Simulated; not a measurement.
## Electron–phonon coupling and T_c of Hf2Au — the program, plane waves and PAW

Space group I4/mmm (No. 139), 3 atoms in the cell of the first input below: a = 6.213 Å, b = 6.213 Å, c = 6.213 Å, α = 150.09°, β = 150.09°, γ = 42.81°.

The structure is a measured one, not always of the ambient phase, relaxed without spin–orbit coupling to zero pressure (pressure 0.0 GPa with this functional, without spin–orbit coupling). Functional: PBEsol.

Input:

```yaml
crystal:
  lattice:
    - [-1.6035646107, 1.6035646107, 5.7848083535]
    - [1.6035646107, -1.6035646107, 5.7848083535]
    - [1.6035646107, 1.6035646107, -5.7848083535]
  atoms:
    - { symbol: Hf, position: [0.3379825589, 0.3379825589, 0.0] }
    - { symbol: Hf, position: [0.6620174411, 0.6620174411, 0.0] }
    - { symbol: Au, position: [0.0, 0.0, 0.0] }
basis:
  ecutwfc: 420
  ecutrho_ratio: 4
kpoints:
  mp_grid: { grid: [14, 14, 14] }
hamiltonian:
  xc: pbesol
scf:
  occupations: { method: methfessel_paxton, width: 0.2 }
output: {}
phonons:
  supercell: [2, 2, 2]
  qpath:
    path:
      - [[0.0, 0.0, 0.0], [0.0, 0.0, 0.5], [0.25, 0.25, 0.25], [0.0, 0.5, 0.0], [0.0, 0.0, 0.0], [0.5, 0.5, -0.5], [0.26921034, 0.73078966, -0.26921034]]
      - [[-0.26921034, 0.26921034, 0.26921034], [0.0, 0.0, 0.0]]
      - [[0.0, 0.0, 0.5], [-0.03842067, 0.03842067, 0.5]]
      - [[0.5, 0.5, -0.03842067], [0.5, 0.5, -0.5]]
    npoints: 6
  electrical_resistivity: { mesh: [28, 28, 28], temperatures: [50, 100, 200, 300, 500] }
  superconductivity: { mesh: [28, 28, 28], eliashberg_equations: false }
```

```bash
dft run input.yaml --threads 8 --pin off --max-ram 15360MiB --backend cpu --events-out ev --progress --plain --runs-dir out
```

Time: 34 min on 8 threads of Arm Neoverse V1, with other jobs on the host, peak memory 13 GiB.

On the finest mesh λ = 0.3040, ω_log = 7.737 meV, N(E_F) = 0.619 states per eV, spin and cell. λ by mesh: 28×28×28 0.304, 14×14×14 0.299, 7×7×7 0.268.

Question: What T_c does McMillan's formula in the Allen–Dynes form give for μ* = 0.10?

Answer: T_c = (ω_log/1.2) exp[−1.04(1+λ)/(λ − μ*(1+0.62λ))] = (89.78 K/1.2) × exp(−1.3562/0.1852) = 0.05 K. By mesh, finest first, the same formula gives 0.05, 0.04, 0.01 K.

```csv
μ*,McMillan (K),Allen–Dynes with strong-coupling factors (K)
0.08,0.11,0.11
0.10,0.05,0.05
0.12,0.02,0.02
0.13,0.01,0.01
0.14,0.00,0.00
0.16,0.00,0.00
0.20,0.00,0.00
```

Caveats: a T_c this low hangs on μ* by orders of magnitude and means in effect no superconductivity; no spin-orbit coupling, which matters for these elements; small supercell, couplings not converged in it.
